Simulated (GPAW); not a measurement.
TiNi:

```
Ni Ti
1.0
     2.98807    0.00000    0.00000
     0.00000    2.98807    0.00000
     0.00000    0.00000    2.98807
Ni Ti
1 1
Direct
  0.00000 0.00000 0.00000
  0.50000 0.50000 0.50000
```

The cell comes from a database or a generator and needn't be the stable form of this composition.

```yaml
Program: GPAW 26.7.0
Task: relaxation of cell and atoms
Functional: RPBE
Potentials_or_basis: the program's PAW data sets (release 1.2.1) made for this functional
Cutoff: 600 eV
Basis: pw
k_mesh: 9 × 9 × 9
Occupations: fermi-dirac, width 0.05 eV
Spin: collinear spin, ferromagnetic start
Starting_moments: "[1.0, 1.0] μB"
```

At the start: pressure 8.5 GPa; volume 13.34 Å³/atom.

Q: How do energy, volume and symmetry change on relaxing?

A: Over 4 steps the energy falls by 19.8 meV/atom and the volume is 14.03 Å³/atom (+5.1 %); space group Pm-3m (No. 221, to 0.05 Å); moment 0.00 μB per cell.

Step by step:
```tsv
step	energy change (eV)	largest force (eV/Å)	pressure (GPa)	volume (Å³)
1	0.0000	0.0000	8.49	26.68
2	-0.0195	0.0000	5.74	27.09
3	-0.0393	0.0000	0.29	28.00
4	-0.0395	0.0000	0.01	28.05
```

Final structure:
```
Ni Ti
1.0
     3.03845    0.00000    0.00000
     0.00000    3.03845    0.00000
     0.00000    0.00000    3.03845
Ni Ti
1 1
Cartesian
  0.0000 0.0000 0.0000
  1.5192 1.5192 1.5192
```

Caveat: each step starts from the last one's moments, so a moment once lost doesn't come back; the stock nickel data set gives pressures a few GPa off other programs; the real-space grid changes only in steps as the cell moves.

Time and hardware: the RPBE cell relaxation behind this (2 atoms in its input) needed 2.9 min on one thread of Arm Neoverse V1. The host was shared with other jobs, which can slow a run.
